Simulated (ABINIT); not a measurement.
Wanted: the native input for an ABINIT 10.8.3 (patched build) run.

| Item | Value |
| --- | --- |
| Task | relaxation of cell and atoms |
| Functional | PBEsol |
| Potentials or basis | JTH PAW PBE v2.0 |
| Cutoff | 435 eV |
| k mesh | 10 × 10 × 8 |
| Occupations | fermi-dirac, width 0.05 eV |
| Spin | no spin polarisation |
| Target pressure | 10 GPa |
| Cell freedom (optcell) | 2 |
| Cutoff smearing ecutsm (Ha) | 0.5 |
| Optimiser (ionmov) | 2 |
| Force stop (Ha/bohr) | 0.0002 |
| Fine-grid cutoff | 870.764 eV |

The system is NbB2.

```
CELL_PARAMETERS angstrom
3.08600 0.00000 0.00000
-1.54300 2.67255 0.00000
0.00000 0.00000 3.30600
ATOMIC_POSITIONS crystal
Nb 0.00000 0.00000 0.00000
B 0.66667 0.33333 0.50000
B 0.33333 0.66667 0.50000
```

These files were run (other wordings do the same):

run.abi

```
# Pseudopotentials
pp_dirpath "./"
pseudos "Nb.GGA_PBE-JTH.xml, B.GGA_PBE-JTH.xml"

# Structure
acell 3*1.0
rprim
     5.8316948206     0.0000000000     0.0000000000
    -2.9158474103     5.0503958618     0.0000000000
     0.0000000000     0.0000000000     6.2474345680
ntypat 2
znucl 41 5
natom 3
typat 1 2 2
xcart
     0.0000000000     0.0000000000     0.0000000000
     2.9158474106     1.6834652871     3.1237172840
    -0.0000000003     3.3669305747     3.1237172840
chkprim 0
chksymtnons 0
tolsym 1.0e-6

# Plane-wave basis
ecut 16.0
pawecutdg 32.0
pawxcdev 0
pawovlp -1

# k points
kptopt 1
ngkpt 10 10 8
nshiftk 1
shiftk 0.0 0.0 0.0

# Exchange and correlation
ixc -116133

# Bands and occupations
nband 14
occopt 3
tsmear 0.05 eV

# SCF cycle
nstep 100
tolvrs 1.0e-9

# Output
iomode 3
prtwf 0
prtden 0
prteig 0
prtebands 0

# Relaxation
ionmov 2
ntime 60
tolmxf 0.0002
optcell 2
dilatmx 1.08
ecutsm 0.5
strtarget 3*-3.398931e-04 3*0.0
```

Potentials or basis: JTH PAW PBE v2.0.

The run is started by

```console
$ abinit run.abi > log 2>&1
```

Results of the run:

The relaxed volume is 8.82 Å³/atom and the relaxed cell is a = 3.067 Å, b = 3.067 Å, c = 3.250 Å, α = 90.00°, β = 90.00°, γ = 120.00°. The space group after relaxing (to 0.05 Å) is P6/mmm (No. 191), the energy change on relaxing (the enthalpy is what falls) is +8.1 meV/atom and the ionic steps are 5. The pressure after relaxing is 10.0 GPa and the band gap on the k mesh is none (metal or under the smearing width).

Caveat: the PAW data sets were made with another functional, which shifts forces and pressure a little; the atomic spheres overlap.

It took 64 s on 1 thread of Intel(R) Xeon(R) 6975P-C (Granite Rapids) (shared host), peak memory 0.12 GiB.
